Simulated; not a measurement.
## 75As NMR of the central transition in BAsO4

Cell: a COD entry, its atoms then relaxed with PBE in this cell.

```cif
data_BAsO4
_symmetry_space_group_name_H-M 'I-4'
_symmetry_Int_Tables_number 82
_cell_length_a 4.4580
_cell_length_b 4.4580
_cell_length_c 6.7960
_cell_angle_alpha 90.000
_cell_angle_beta 90.000
_cell_angle_gamma 90.000
loop_
_atom_site_label
_atom_site_type_symbol
_atom_site_symmetry_multiplicity
_atom_site_Wyckoff_symbol
_atom_site_fract_x
_atom_site_fract_y
_atom_site_fract_z
B B 2 c 0.0000 0.5000 0.2500
As As 2 a 0.0000 0.0000 0.0000
O O 8 g 0.1676 0.2781 0.1329
```

One atom of each set is listed; the run and its k-mesh use a cell of 6 atoms with edges of 4.64, 4.64, 4.64 Å.

The numbers come from a DFT calculation (PBE, plane waves and PAW, scalar-relativistic, 420 eV cutoff, Γ-centred 6×6×6 k-points, Fermi–Dirac smearing 0.02 eV).

75As has I = 3/2 and Q = 311.0 mb (Pyykkö 2018); at 21.1 T its Larmor frequency is ν₀ = 154.3 MHz. Only the quadrupole interaction is simulated: positions count from each site's isotropic chemical shift, and J coupling is left out, as are shift anisotropy and dipolar coupling, which fast spinning averages.

Question: Give C_Q, η, the quadrupolar product P_Q = |C_Q|(1 + η²/3)^½, the second-order isotropic shift and the breadth of the pattern (fast magic-angle spinning) for each As site.

Answer: 

```csv
site,first shell,C_Q (MHz),η,P_Q (MHz),δ_QIS (ppm),breadth (kHz)
As,4 O at 1.71 Å,-3.21,0.00,3.21,-10.8,3.58
```

δ_QIS = −(ν_Q²/30ν₀²)[I(I+1) − 3/4](1 + η²/3) × 10⁶ ppm with ν_Q = 3|C_Q|/[2I(2I−1)]; it falls as 1/B₀² in ppm, and the breadth as 1/B₀ in kHz.

An axis of threefold or higher order runs through As, so V_zz lies along it and η is zero.

Cost: the run behind this (6 atoms in its input) took 13 s of wall time on one thread of Intel Xeon 6975P-C (Granite Rapids), with a peak memory of 0.47 GiB. Command: `dft run input.yaml --threads 1 --pin off --max-ram 3072MiB --backend cpu --events-out ev --progress --plain --runs-dir out`. The host was shared with other jobs. The program was a development build.
